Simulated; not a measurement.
# AlN: the effect of functional

Crystal: AlN.

```
Al N
1.0
     3.35570    0.00000    0.00000
    -1.67785    2.90612    0.00000
     0.00000    0.00000    4.24267
Al N
2 2
Direct
  0.66667 0.33333 0.25000
  0.33333 0.66667 0.75000
  0.66667 0.33333 0.75000
  0.33333 0.66667 0.25000
```

Measurements of this composition are mostly on another form, of space group No. 186.

The cell isn't the ideal one: volume scaled by 1.04.

Alike in all runs:

| Quantity | Value |
| --- | --- |
| Program | unnamed code |
| Task | single point |
| Potentials or basis | all-electron LAPW, scalar-relativistic |
| Basis error allowed | 0.002 eV/atom |
| k mesh | 9 × 9 × 7 |
| Occupations | fermi-dirac, width 0.05 eV |
| Spin | no spin polarisation |

```tsv
functional	cutoff	gap on the mesh (eV)	pressure (GPa)
LDA	329 eV (chosen from the basis error)	2.99	-15.5
PBEsol	328 eV (chosen from the basis error)	2.90	-10.8
r2SCAN	329 eV (chosen from the basis error)	?	?
```

Q: What does the run with functional r2SCAN give?

A: gap on the mesh 3.54 eV; pressure -12.4 GPa.

Caveats: an odd mesh through Γ misses points on the zone boundary, where band edges often lie.

Wall time of the runs with 4 atoms in the input: LDA single point, 3.7 s; PBEsol single point, 3.8 s; r2SCAN single point, 4.9 s. They ran on 2 threads of Intel Xeon 6975P-C (Granite Rapids). This isn't a like-for-like benchmark. The hosts were shared, so the times are rough. The program was a development build.
